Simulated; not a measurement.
Relaxed structure of HCl on the (111) surface of Ir, one molecule per 25.9 Å² (the molecule's atoms stand last):

```yaml
crystal:
  lattice:
    - [5.47394, 0.00000, 0.00000]
    - [-2.73697, 4.74057, 0.00000]
    - [0.00000, 0.00000, 22.46945]
  atoms:
    - { symbol: Ir, position: [0.33333, 0.16667, 0.35604] }
    - { symbol: Ir, position: [0.33333, 0.66667, 0.35604] }
    - { symbol: Ir, position: [0.83333, 0.16667, 0.35604] }
    - { symbol: Ir, position: [0.83333, 0.66667, 0.35604] }
    - { symbol: Ir, position: [0.66660, 0.33318, 0.45286] }
    - { symbol: Ir, position: [0.66687, 0.83356, 0.45266] }
    - { symbol: Ir, position: [0.16668, 0.33335, 0.45296] }
    - { symbol: Ir, position: [0.16672, 0.83356, 0.45266] }
    - { symbol: Ir, position: [0.00001, 0.50036, 0.54955] }
    - { symbol: Ir, position: [0.99966, 0.99927, 0.54983] }
    - { symbol: Ir, position: [0.50039, 0.50037, 0.54955] }
    - { symbol: Ir, position: [0.50018, 0.00033, 0.54945] }
    - { symbol: Cl, position: [0.05016, 0.09621, 0.70838] }
    - { symbol: H, position: [0.14992, 0.30406, 0.67083] }
```

Theory: DFT PBE, scalar-relativistic, plane waves, PAW. Cutoff 420 eV; k points 4×4×1 on the computed 14-atom cell (Γ-centred); Gaussian smearing, width 0.10 eV; no spin polarisation. The cell repeats along c with a dipole correction in the vacuum.

The slab and the molecular layer are also computed alone at these places.

Task: How does the adsorption energy per molecule split into interaction and deformation?

Result: E_ads = -0.051 eV: interaction of the rigid parts -0.044 eV, deformation of the slab +0.001 eV, deformation of the molecule with its lateral interactions -0.007 eV.

Task: How much charge moves across the plane at z = 13.71 Å, midway between slab and molecule?

Result: About 0.01 electrons a cell move down to the slab; half the integral of |Δρ| is 0.09 e.

Task: How does the density difference (whole less rigid parts, positive where electrons gather), summed over the plane, run along c?

Result: (z (Å), Δρ (e/Å)): (6.04, 0.000), (6.18, 0.001), (6.46, 0.001), (6.60, 0.001), (6.74, 0.001), (6.88, 0.000), (7.16, 0.000), (7.30, -0.001), (7.44, -0.001), (7.58, -0.001), (7.86, 0.000), (8.00, 0.000), (8.15, 0.000), (8.43, -0.001), (8.57, -0.001), (8.71, 0.000), (8.85, 0.000), (9.13, 0.001), (9.27, 0.001), (9.41, 0.001), (9.69, 0.000), (9.83, -0.001), (9.97, 0.000), (10.11, 0.000), (10.39, 0.000), (10.53, 0.000), (10.67, 0.000), (10.81, 0.000), (11.09, 0.000), (11.23, 0.000), (11.38, 0.000), (11.66, 0.001), (11.80, 0.002), (11.94, 0.004), (12.08, 0.003), (12.36, -0.002), (12.50, 0.000), (12.64, 0.005), (12.78, 0.009), (13.06, 0.008), (13.20, 0.007), (13.34, 0.007), (13.62, 0.012), (13.76, 0.015), (13.90, 0.018), (14.04, 0.019), (14.32, 0.016), (14.46, 0.010), (14.61, 0.003), (14.75, -0.006), (15.03, -0.022), (15.17, -0.024), (15.31, -0.019), (15.59, -0.007), (15.73, -0.005), (15.87, -0.006), (16.01, -0.008), (16.29, -0.011), (16.43, -0.010), (16.57, -0.008), (16.85, -0.003), (16.99, -0.002), (17.13, -0.001), (17.27, 0.000), (17.55, 0.000), (17.69, 0.000), (17.84, 0.000), (17.98, 0.000), (18.26, 0.000), (18.40, 0.000)

Wall-clock times, where recorded: PBE cell relaxation, 2.8 s on 4 threads; PBE single point (3 runs, 2 to 14 atoms), 0.9 to 6.9 s each on 4 threads; PBE relaxation (5 runs, 2 to 14 atoms), 33 s to 2.3 min each on 1 to 4 threads. They ran on AMD EPYC 9R45 (Zen 5) or Arm Neoverse V1 (where recorded). Launch command of the longest: `dft run input.yaml --threads 4 --pin off --max-ram 10240MiB --backend cpu --events-out ev --progress --plain --runs-dir out`. Each time covers all that its run computed. Some hosts were shared with other jobs. The program was a development build.
